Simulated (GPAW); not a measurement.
The system is CaF2.

```xyz
6
Lattice="3.5325 0.0000 0.0000 0.0000 4.1674 0.0000 0.0000 0.0000 5.9778" Properties=species:S:1:pos:R:3 pbc="T T T"
Ca    0.0000    3.5633    1.2070
Ca    0.0000    0.6041    4.1959
F     1.7663    3.7939    2.8698
F     0.0000    1.5287    2.0982
F     0.0000    2.6387    5.0871
F     1.7663    0.3735    5.8587
```

The cell comes from a database or a generator and needn't be the stable form of this composition.

Base run:

| Item | Value |
| --- | --- |
| Program | GPAW 26.7.0 |
| Functional | PBE |
| Potentials or basis | GPAW PAW data sets (gpaw-data 1.2.1) |
| Cutoff | 800 eV |
| Basis | pw |
| k mesh | 8 × 7 × 5 |
| Occupations | fermi-dirac, width 0.05 eV |
| Spin | no spin polarisation |

Its results: band gap on the k mesh 6.27 eV, indirect (least direct gap 6.64 eV); pressure -1.2 GPa; largest force 0.026 eV/Å.

Question: The run is repeated on the same cell with these changes: functional from PBE to r2SCAN; k mesh from 8 × 7 × 5 to 5 × 4 × 3. What comes out?

Answer: Band gap on the k mesh 6.97 eV, indirect (least direct gap 7.31 eV); pressure -4.2 GPa; largest force 0.069 eV/Å.

Several settings changed at once, so the effect can't be laid on one alone.

Caveats: an odd mesh through Γ misses points on the zone boundary, where band edges often lie (some runs); the PAW data sets were made with another functional, which shifts forces and pressure a little (some runs).

Wall-clock times with 6 atoms in the input: PBE single point, 8.1 min on one thread of Intel Xeon at 2.5 GHz (Skylake/Cascade Lake); r2SCAN band structure, 9.9 min on one thread of Arm Neoverse V2. The times give a sense of scale, and aren't a controlled comparison. The hosts were shared with other jobs.
